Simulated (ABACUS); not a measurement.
Mo:

```
CELL_PARAMETERS angstrom
-1.58381 1.58381 1.58381
1.58381 -1.58381 1.58381
1.58381 1.58381 -1.58381
ATOMIC_POSITIONS crystal
Mo 0.00000 0.00000 0.00000
```

* Program: ABACUS 3.10.1
* Task: relaxation of cell and atoms
* Functional: HLE16
* Potentials or basis: GBRV ultrasoft 1.5 PBE
* Cutoff: 544 eV
* Density cutoff: 4354 eV
* Basis: plane waves
* k mesh: 10 × 10 × 10
* Occupations: fermi-dirac, width 0.05 eV
* Spin: no spin polarisation

At the start: pressure -51.6 GPa; volume 15.89 Å³/atom.

**Question.** Where does the relaxation end?

**Answer.** Over 8 steps the energy falls by 627.4 meV/atom and the volume is 12.72 Å³/atom (-19.9 %); space group Im-3m (No. 229, to 0.05 Å).

Step by step:
```csv
step,energy change (eV),largest force (eV/Å),pressure (GPa),volume (Å³)
1,0.0000,0.0000,-51.57,15.89
2,9.4739,0.0000,873.13,6.55
3,-0.5558,0.0000,-23.12,13.66
4,-0.6080,0.0000,-12.84,13.20
5,0.9581,0.0000,196.78,9.49
6,-0.6273,0.0000,-0.88,12.76
7,-0.6274,0.0000,0.12,12.72
8,-0.6274,0.0000,0.07,12.72
```

Final structure:
```
Mo
1.0
    -1.47068    1.47068    1.47068
     1.47068   -1.47068    1.47068
     1.47068    1.47068   -1.47068
Mo
1
Direct
  0.00000 0.00000 0.00000
```

Caveat: the volume moved by over 15 %; the potentials were made for a functional far from this one; the potentials were made for another functional, which shifts forces and pressure.

The HLE16 cell relaxation behind this took 28 s (wall time) on 4 MPI ranks of Intel Xeon Platinum 8488C (Sapphire Rapids). Command: `OMP_NUM_THREADS=1 mpirun -np 4 abacus > log`. The host was shared with other jobs, which can slow a run.
